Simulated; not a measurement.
# PbO2 (Fm-3m): further runs

Aim: see how the results for PbO2 move with the level of theory and the settings. Levels: PBE, PBEsol, rPW86-PBE+D4. Tasks: atomic charges, electrostatic potential, single point.

Program: an electronic-structure code. These are calculated values, not measurements. Logs are shortened: lines on timing, memory, paths and dates and some standing lists are left out, and cuts for length are marked.

### Step 1. The structure

Symmetry: Fm-3m, No. 225, cubic system. The conventional cell has a = 5.404 Å, b = 5.404 Å, c = 5.404 Å, α = 90.00°, β = 90.00°, γ = 90.00°. Around Pb (site symmetry m-3m) lie 8 O at 2.34 Å. O (site symmetry -43m) is surrounded by 4 Pb at 2.34 Å.

The cell comes from a database or a generator and needn't be the stable form of this composition.

### Step 2. Atomic charges, PBE

input.yaml

```yaml
crystal:
  lattice:
    - [0.0, 2.701992, 2.701992]
    - [2.701992, 0.0, 2.701992]
    - [2.701992, 2.701992, 0.0]
  atoms:
    - { symbol: Pb, position: [0.0, 0.0, 0.0] }
    - { symbol: O, position: [0.75, 0.75, 0.75] }
    - { symbol: O, position: [0.25, 0.25, 0.25] }
hamiltonian:
  xc: pbe
  pseudopotentials: { kind: paw, accuracy: stringent }
kpoints:
  mp_grid: { grid: [6, 6, 6] }
scf:
  occupations: { method: methfessel_paxton, width: 0.1 }
  mixing: { algorithm: anderson, beta: 0.05 }
output:
  forces: true
  stress: true
  eigenvalues: true
  bader: true
  populations: true
  write_density: true
  write_potential: true
  elf: true
  volumetric_format: npy
```

Potentials or basis: SSSP precision PAW.

Launch:

```console
> dft run input.yaml --threads 2 --pin off --max-ram 5120MiB --backend cpu --events-out ev --progress --plain --runs-dir out
```

Log:

```text
Warning: The stringent table, which hamiltonian.pseudopotentials names, holds the potential of the library's standard table for Pb, O (one content_sha256, or a second file that the publisher made of the same generator input, which states another). The run takes no other species from the library, so that hamiltonian.pseudopotentials.accuracy: standard would change no potential of it. For Pb, O the stringent table recommends other cutoffs, which a deck that states both cutoffs itself does not take, and that is all that sets it apart from standard there. The deck needs no change, but a comparison with a run at hamiltonian.pseudopotentials.accuracy: standard does not test the potential of Pb, O. With hamiltonian.pseudopotentials.accuracy and source left out a run reads another potential of Pb, O, from this project's own files. To test it, run on another potential, such as that of hamiltonian.pseudopotentials: {kind: paw}
Warning: RAYON_NUM_THREADS=2 ignored (pool sized by the plan → 2); use --threads N
Engine: dft, aarch64-unknown-linux-gnu
Pseudopotentials: kind: paw
Pseudopotential: Pb, paw, valence charge 14, recommended cutoff 612.256191 eV (normal), Pb.paw
Pseudopotential: O, paw, valence charge 6, recommended cutoff 1020.426984 eV (normal), O.paw
Functional definition: PBE
  parameter kappa = 0.804
  parameter beta = 0.06672455060314922
  exchange = pbe_x(kappa = kappa, mu = beta*pi^2/3)
  correlation = pbe_c(beta = beta)
Crystal: 3 atoms, lattice volume = 39.453 Å³
Basis set: ecut = 1020.426984 eV, 2891 PW (Γ), exchange–correlation on 128×128×128 points (8 copies of the dense FFT grid, shifted against one another)
Bands: 17, of which v1, the nominal top of the filled ones, is band 13 counted from 1 (12 counted from 0)
Symmetry: 48 space group operations
Space group: Fm-3m (ITA 225), of the structure as read, at distance tolerance 3.4e-5 Å
k-points: 16 of 216
Non-local potential: Pb, projectors of the file, l = 0: 2, l = 1: 2, l = 2: 2
Non-local potential: O, projectors of the file, l = 0: 2, l = 1: 2
PAW form: compensated (Kresse and Joubert's): semilocal exchange-correlation on the pseudo side sees the compensation charge
PAW one-centre angular grid: Pb, 590 points (default); XC on 117 of its mesh's 1007 points in the sphere
PAW one-centre angular grid: O, 110 points (default); XC on 64 Gauss nodes
Initial density: superposition of atomic densities (chi_scale 0.1, normalization cell, long waves kept (reshape's long-wave potential 0.00 eV rms))
Initial wavefunctions: pseudopotential atomic-orbital guess
Functional: x = pbe(κ = 0.804, μ = 0.2195149727645171), c = pbe(β = 0.06672455060314922)
SCF iter   1: F=—  HF=-12976.705277 eV  |F-HF|=—  |Δ(HF+E_count)|=         —  Δρ=6.74e-2  dr2=1.72e0  ethr=3.10e-3  ⟨swp⟩=8.2  Hψ=1817  notcnv=0
preconditioner: auto → none  [insulator: Δε(μ)=0.648 eV  Ē_g=16.876 eV  σ=0.100 eV  W_gap=0.91  n_scr=14 (ndim 8)  ℏωp=30.1 eV  f_vac=0.004  D(μ)=0.50/eV (n_scr^D=0)  ε∞_Penn≈4.2]
SCF iter   2: F=—  HF=-12976.591612 eV  |F-HF|=—  |Δ(HF+E_count)|=   1.14e-1  S|Δr|=    0.00e0  Δρ=6.01e-2  dr2=1.35e0  ethr=3.10e-3  ⟨swp⟩=1.0  Hψ=400  notcnv=0  κ⁻¹=1.0e0(r=1)
SCF iter   3: F=—  HF=-12976.267392 eV  |F-HF|=—  |Δ(HF+E_count)|=   3.24e-1  S|Δr|=    0.00e0  Δρ=3.20e-2  dr2=1.90e-1  ethr=3.10e-3  ⟨swp⟩=2.2  Hψ=510  notcnv=0  κ⁻¹=2.2e-5(r=2)
SCF iter   4: F=—  HF=-12976.250934 eV  |F-HF|=—  |Δ(HF+E_count)|=   1.65e-2  S|Δr|=    0.00e0  Δρ=1.88e-2  dr2=8.37e-2  ethr=7.29e-4  ⟨swp⟩=1.9  Hψ=469  notcnv=0  κ⁻¹=2.7e-6(r=3)
SCF iter   5: F=—  HF=-12976.248558 eV  |F-HF|=—  |Δ(HF+E_count)|=   2.38e-3  S|Δr|=    0.00e0  Δρ=1.48e-2  dr2=2.53e-2  ethr=3.22e-4  ⟨swp⟩=2.3  Hψ=492  notcnv=0  κ⁻¹=1.7e-6(r=4)
SCF iter   6: F=—  HF=-12976.264179 eV  |F-HF|=—  |Δ(HF+E_count)|=   1.56e-2  S|Δr|=    0.00e0  Δρ=2.68e-2  dr2=9.55e-2  ethr=9.71e-5  ⟨swp⟩=2.2  Hψ=469  notcnv=0  κ⁻¹=8.5e-7(r=5)
SCF iter   7: F=—  HF=-12976.247815 eV  |F-HF|=—  |Δ(HF+E_count)|=   1.64e-2  S|Δr|=    0.00e0  Δρ=2.49e-3  dr2=6.97e-4  ethr=9.71e-5  ⟨swp⟩=2.1  Hψ=525  notcnv=0  κ⁻¹=4.9e-8(r=6)
SCF iter   8: F=—  HF=-12976.248278 eV  |F-HF|=—  |Δ(HF+E_count)|=   4.63e-4  S|Δr|=    0.00e0  Δρ=4.12e-3  dr2=2.28e-3  ethr=2.68e-6  ⟨swp⟩=2.4  Hψ=475  notcnv=0  κ⁻¹=2.7e-8(r=7)
SCF iter   9: F=—  HF=-12976.248390 eV  |F-HF|=—  |Δ(HF+E_count)|=   1.11e-4  S|Δr|=    0.00e0  Δρ=4.40e-3  dr2=2.67e-3  ethr=2.68e-6  ⟨swp⟩=1.0  Hψ=272  notcnv=0  κ⁻¹=4.4e-8(r=7)
SCF iter  10: F=—  HF=-12976.247906 eV  |F-HF|=—  |Δ(HF+E_count)|=   4.83e-4  S|Δr|=    0.00e0  Δρ=1.70e-4  dr2=3.02e-6  ethr=2.68e-6  ⟨swp⟩=3.3  Hψ=579  notcnv=0  κ⁻¹=1.7e-8(r=7)
SCF iter  11: F=—  HF=-12976.247948 eV  |F-HF|=—  |Δ(HF+E_count)|=   4.17e-5  S|Δr|=    0.00e0  Δρ=5.21e-4  dr2=2.99e-5  ethr=1.16e-8  ⟨swp⟩=3.0  Hψ=675  notcnv=0  κ⁻¹=1.7e-8(r=7)
SCF iter  12: F=—  HF=-12976.247947 eV  |F-HF|=—  |Δ(HF+E_count)|=   1.66e-6  S|Δr|=    0.00e0  Δρ=3.52e-4  dr2=1.69e-5  ethr=1.16e-8  ⟨swp⟩=2.0  Hψ=482  notcnv=0  κ⁻¹=7.7e-9(r=7)
SCF iter  13: F=—  HF=-12976.247943 eV  |F-HF|=—  |Δ(HF+E_count)|=   3.09e-6  S|Δr|=    0.00e0  Δρ=1.08e-4  dr2=2.28e-6  ethr=1.16e-8  ⟨swp⟩=3.9  Hψ=671  notcnv=0  κ⁻¹=2.3e-8(r=7)
SCF iter  14: F=-12976.247943 eV  HF=-12976.247943 eV  |F-HF|=2.52e-8  |Δ(HF+E_count)|=   6.13e-7  S|Δr|=    0.00e0  Δρ=2.60e-5  dr2=7.07e-8  ethr=3.85e-10  ⟨swp⟩=11.1  Hψ=2579  notcnv=0
SCF 1 converged in 14 iterations: F = -12976.247943 eV  dr2 = 7.07e-8
SCF converged after 14 iterations
Stability not checked: this state was not tested for a lower state beside it, because cold or Methfessel-Paxton smearing, or corrected tetrahedra, fill the levels in a way that the test cannot read (fill_not_monotonic; see scf.lower_state_search)
Free energy (F): -12976.247943 eV
Harris-Foulkes:  -12976.247943 eV  (|F-HF|=2.52e-8)
Internal energy: -12976.247756 eV  (E = F + TS)
E sigma→0 (E₀):  -12976.247896 eV
Entropy (-TS):   -0.000187 eV (-0.062 meV/atom)
Fermi energy:    9.953232 eV
--- Per-component energies (eV) ---
  E_band       = 0.919804
  E_kinetic    = 912.676545
  E_local      = -1624.582944  (includes V_loc(G=0)·N_el)
  E_nonlocal   = 287.335786
  E_hartree    = 526.129748
  E_xc         = -806.578483
  E_vxc        = -569.425255  (∫ρ·V_xc dr)
  E_paw        = -10170.624269  (= ΣΔE_a)
  E_vpaw       = -57.347714  (= ΣTr[D̂ρ^β])
  E_aug_tail   = 0.000045  (compensation charges beyond the density's cutoff)
  E_ewald      = -2100.604185
  E_smearing   = -0.000187  (= −TS)
  E_closure    = 0.000000  (closes the sum)
  Σ components = -12976.247943   (vs F -12976.247943, Δ=0.00e0)
--- Forces (eV/Å), atoms counted from 1 ---
  atom   1  Pb    -0.00000000     0.00000000     0.00000000
  atom   2  O      0.00000000    -0.00000000     0.00000000
  atom   3  O      0.00000000     0.00000000    -0.00000000
  max |Σ_I F_I| component: 1.11e-16 eV/Å
--- Stress (GPa, compression-positive) ---
        1.113330       0.000000       0.000000
        0.000000       1.113330       0.000000
        0.000000      -0.000000       1.113330
  P = ⅓ Tr σ = 1.1133 GPa (11.133 kbar)
--- Band table (eV; the first three rows and the last of 16) ---
  k-point 0: bands = ["-8.5972", "-5.8232", "-5.8232", "-5.8232", "-5.7737", "-5.5950", "-5.5950", "7.1450", "7.9349", "7.9349", "7.9349", "8.7216", "8.7216", "8.7216", "16.8939", "16.8939", "16.8939"]
  k-point 1: bands = ["-8.3860", "-6.6514", "-5.7937", "-5.7937", "-5.5953", "-5.5953", "-4.9248", "5.5568", "7.5489", "7.7212", "7.7212", "8.6710", "8.6710", "10.3521", "16.5078", "17.4410", "17.4410"]
  k-point 2: bands = ["-8.0270", "-7.0438", "-5.7580", "-5.7580", "-5.5705", "-5.5705", "-4.4552", "3.9356", "6.9428", "7.3359", "7.3359", "8.5554", "8.5554", "11.8948", "16.7057", "18.6618", "18.6618"]
  k-point 15: bands = ["-7.7144", "-7.4270", "-5.6828", "-5.5732", "-5.5605", "-5.0972", "-4.2320", "1.8186", "5.2147", "6.3708", "8.4342", "9.5745", "9.8953", "11.9875", "17.3358", "19.2002", "19.4716"]
--- Löwdin populations: 3 sites ---
  site symbol       q [e]
     0     Pb     12.6060
     1      O      6.6487
     2      O      6.6487
  spilling = 0.003711 (of n_electrons = 26.000000)
--- Bader charges: 3 sites ---
  site symbol  charge [e]  shift [e]
     0     Pb      1.9972     0.0024
     1      O     -0.9986     0.0012
     2      O     -0.9986     0.0012
  estimated error of the sums over rays = 8.3e-5 e
```

Run time: 12 s. Hardware: 2 threads of Arm Neoverse V2, shared host; peak memory 0.55 GiB.

Results:

| Item | Value |
| --- | --- |
| Free energy | -12976.2479 eV |
| Pressure | 1.1 GPa |
| Band gap on the k mesh | none (metal or under the smearing width) |
| Bader charges | Pb +2.00; O -1.00 e |

The run has no spin-orbit coupling, so splittings on Pb are missing.

(Part 1 of 2 ends here.)
